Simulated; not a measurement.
Spin–orbit splittings in RbCl

```xyz
2
Lattice="3.9360 0.0000 0.0000 0.0000 3.9360 0.0000 0.0000 0.0000 3.9360" Properties=species:S:1:pos:R:3 pbc="T T T"
Rb    0.0000    0.0000    0.0000
Cl    1.9680    1.9680    1.9680
```

Atom numbers follow the list: Rb1, Cl2.

Structure from Materials Project entry mp-23299 (possibly hypothetical), not relaxed further.

Methods: DFT, PBE, all-electron LAPW, scalar-relativistic; DFT, PBE, all-electron LAPW, Dirac equation with spin-orbit coupling.

Sampling and basis: a Γ-centred 6×6×6 k mesh, Fermi–Dirac smearing of 0.03 eV, basis error target 1 meV/atom, no spin polarisation.

Levels between -6 and 4 eV, each run counted from its own valence-band top. Scalar levels are listed once for both spins; with the coupling every spinor state is counted. Levels near the edges of the range can cross them.

Q: At Γ (0.000, 0.000, 0.000) the scalar-relativistic levels are -0.09 (×3). What are they with spin–orbit coupling?

A: -0.19 (×2), -0.05 (×4).

Q: At R (0.500, 0.500, 0.500) the scalar-relativistic levels are -1.21 (×3). What are they with spin–orbit coupling?

A: -1.28 (×2), -1.18 (×4).

Q: At M (0.500, 0.500, 0.000) the scalar-relativistic levels are -0.83 (×2), 0.00. What are they with spin–orbit coupling?

A: -0.85 (×2), -0.82 (×2), 0.00 (×2).

Q: Without the coupling the gap is 4.97 eV, indirect from M (0.5, 0.5, 0) to Γ. And with it?

A: 4.97 eV, indirect from M (0.5, 0.5, 0) to Γ (the direct gap is only 0.05 eV larger).

Of two timed runs behind this (inputs of 2 atoms), the shorter needed 5.6 s of wall time and the longer 44 s, on one thread (processor not recorded). Launch command: `dft run input.yaml --threads 1 --pin off --max-ram 2048MiB --backend cpu --events-out ev --progress --plain --runs-dir out`. The program was a development build.
